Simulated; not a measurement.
Cs₂KSbBr₆: do energies and stresses tell the same story?

These are results of DFT PBE, scalar-relativistic, plane waves, PAW, not measurements.

Settings: cutoff 420 eV, Γ-centred mesh 4×4×4 on the computed 10-atom cell, Gaussian smearing of 0.02 eV; no spin polarisation.

Relaxed cell: Fm-3m, a = 11.977 Å, b = 11.977 Å, c = 11.977 Å, α = 90.00°, β = 90.00°, γ = 90.00°, 10 atoms in the primitive cell. Whether it is the stable form of this composition wasn't checked.

Energies at zero smearing and pressures from the stress tensor, at volumes with shape and atoms relaxed:
```csv
V (Å³/atom),E − E(first) (meV/atom),P (GPa)
37.797,0.00,2.254
39.086,-15.07,1.517
40.374,-24.76,0.910
41.663,-30.01,0.411
42.951,-31.62,0.000
44.240,-30.23,-0.341
45.529,-26.40,-0.609
47.247,-18.25,-0.896
```

Problem. Check P = −dE/dV between neighbouring volumes, and get the bulk modulus from the pressures alone.

Solution. With 1 eV/Å³ = 160.2 GPa:
```
middle V (Å³/atom)  −ΔE/ΔV (GPa) mean P (GPa)
            38.442         1.874         1.885
            39.730         1.205         1.214
            41.019         0.653         0.661
            42.307         0.200         0.206
            43.596        -0.172        -0.171
            44.884        -0.477        -0.475
            46.388        -0.760        -0.753
```

The two differ by 0.012 GPa at most. The mean of two end pressures misses the average over a step by about ΔV² P″/12, up to 0.011 GPa here; with that taken off 0.003 GPa remains. Around V = 42.951 Å³/atom, the two neighbours give B = −V ΔP/ΔV = 42.951 × 0.752 / 2.577 = 12.5 GPa, against B0 = 12.3 GPa from the Birch–Murnaghan fit of the energies.

Cost: 9 runs of about 17 core-minutes in all, on AMD EPYC (Zen 3) (shared hosts).